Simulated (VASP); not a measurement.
# AgBr in VASP: how settings move the PBE single point

Aim: see what changed inputs do to the PBE single point of the published phase of AgBr, under -0.8 % biaxial strain in x and y, z held.

The COD entry's cell or inner coordinates are ideal or old and differ from later refinements, so a difference from it is no clean test against experiment.

Program: VASP 6.6.1. PAW datasets, plane waves. Calculated at 0 K for a non-magnetic cell.

### Step 1. The structure to begin with

The cell comes from an earlier relaxation with r2SCAN in another program, then strained, with the atoms relaxed again.

Space group I4/mmm (No. 139), tetragonal; conventional cell a = 4.058 Å, c = 5.786 Å, 23.82 Å³ an atom. Ag has 6 Br at 2.87–2.89 Å; Br has 6 Ag at 2.87–2.89 Å.

The structure in full:

```cif
data_structure
_symmetry_space_group_name_H-M 'P 1'
_symmetry_Int_Tables_number 1
_cell_length_a 4.0744
_cell_length_b 4.0744
_cell_length_c 4.0578
_cell_angle_alpha 60.135
_cell_angle_beta 60.135
_cell_angle_gamma 59.731
_cell_volume 47.63
loop_
_atom_site_label
_atom_site_type_symbol
_atom_site_fract_x
_atom_site_fract_y
_atom_site_fract_z
_atom_site_occupancy
Ag1 Ag 0.00000 0.00000 0.00000 1
Br1 Br 0.50000 0.50000 0.50000 1
```

### Step 2. Baseline

Contents of INCAR:

```
ENCUT = 520.000000
SIGMA = 0.020000
EDIFF = 1.00e-07
GGA = PE
PREC = Accurate
IBRION = -1
ISIF = 2
ISMEAR = -1
NBANDS = 16
NELM = 120
NSW = 0
LASPH = .TRUE.
LCHARG = .TRUE.
LELF = .TRUE.
LWAVE = .FALSE.
LREAL = .FALSE.
```

Contents of KPOINTS:

```
KPOINTS created by Atomic Simulation Environment
0
Gamma
8 8 8
0 0 0
```

Contents of POSCAR:

```
Ag Br
 1.0000000000000000
     0.0000000000000000    2.8693309254999999    2.8927623000999998
     2.8693309254999999    0.0000000000000000    2.8927623000999998
     2.8693309254999999    2.8693309254999999    0.0000000000000000
 Ag  Br
   1   1
Cartesian
  0.0000000000000000  0.0000000000000000  0.0000000000000000
  2.8693309254999999  2.8693309254999999  2.8927623000999998
```

A file KPOINTS_OPT adds named points for the levels; it doesn't enter the self-consistent loop.

Potentials: the recommended PBE PAW datasets, 18 valence electrons.

Started as:

```console
mpirun -np 1 vasp_std
```

### Step 3. Altered input 1

Contents of INCAR:

```
ENCUT = 520.000000
SIGMA = 0.020000
EDIFF = 1.00e-07
GGA = PE
IBRION = -1
ISIF = 2
ISMEAR = -1
NBANDS = 16
NSW = 0
LASPH = .TRUE.
LCHARG = .FALSE.
LWAVE = .FALSE.
LREAL = .FALSE.
LDAU = .TRUE.
LDAUTYPE = 2
LDAUL = 2 -1
LDAUU = 8.0 0
LDAUJ = 0 0
LMAXMIX = 4
ISYM = 1
PREC = Low
NELM = 72
```

KPOINTS is that of step 2.

POSCAR is that of step 2.

### Step 4. Altered input 2

Contents of INCAR:

```
SIGMA = 0.020000
EDIFF = 1.00e-07
GGA = PE
PREC = Accurate
IBRION = -1
ISIF = 2
ISMEAR = -1
NBANDS = 16
NELM = 120
NSW = 0
LASPH = .TRUE.
LCHARG = .FALSE.
LWAVE = .FALSE.
LREAL = .FALSE.
LDAU = .TRUE.
LDAUTYPE = 2
LDAUL = 2 -1
LDAUU = 2.0 0
LDAUJ = 0 0
LMAXMIX = 4
ENCUT = 250
```

KPOINTS is that of step 2.

POSCAR is that of step 2.

### Step 5. Altered input 3

Edit INCAR of step 2 so:

```diff
@@ -12,5 +12,12 @@
 LASPH = .TRUE.
-LCHARG = .TRUE.
-LELF = .TRUE.
+LCHARG = .FALSE.
 LWAVE = .FALSE.
 LREAL = .FALSE.
+IVDW = 20
+LDAU = .TRUE.
+LDAUTYPE = 2
+LDAUL = 2 -1
+LDAUU = 1.0 0
+LDAUJ = 0 0
+LMAXMIX = 4
+ISYM = 3
```

KPOINTS is that of step 2.

POSCAR is that of step 2.

Before running it: what results should come out? Wanted: for each run, changed; ending; energy change; pressure; electronic steps; usable.

As calculated:

| run | changed | ending | energy change (meV/atom) | pressure (GPa) | gap on the mesh (eV; negative: overlap) | electronic steps | time | usable |
| --- | --- | --- | --- | --- | --- | --- | --- | --- |
| ref. | – | converged | 0 | 1.9 | 0.65 | 13 | 39 s | yes |
| 1 | LDAU = .TRUE., LDAUTYPE = 2, LDAUL = 2 -1, LDAUU = 8.0 0, LDAUJ = 0 0, LMAXMIX = 4, ISYM = 1, PREC = Low, NELM = 72 | converged | – | 1.3 | 1.88 | 14 | 14 s | no |
| 2 | LDAU = .TRUE., LDAUTYPE = 2, LDAUL = 2 -1, LDAUU = 2.0 0, LDAUJ = 0 0, LMAXMIX = 4, ENCUT = 250 | converged | – | 1.2 | 0.99 | 12 | 10 s | no |
| 3 | IVDW = 20, LDAU = .TRUE., LDAUTYPE = 2, LDAUL = 2 -1, LDAUU = 1.0 0, LDAUJ = 0 0, LMAXMIX = 4, ISYM = 3 | crashed | – | – | – | 5 | 14 s | no |

What this shows: Of 3 altered inputs, 1 gave no result, 2 ended normally on a faulty or unsound input.

Cost: 4 timed runs behind this (inputs of 2 atoms; 1 unconverged or failed) lasted 10 to 39 s of wall time each, on one MPI rank of Intel Xeon Platinum 8488C. Among them: PBE single point, 39 s. The hosts were shared with other jobs, which can slow a run.
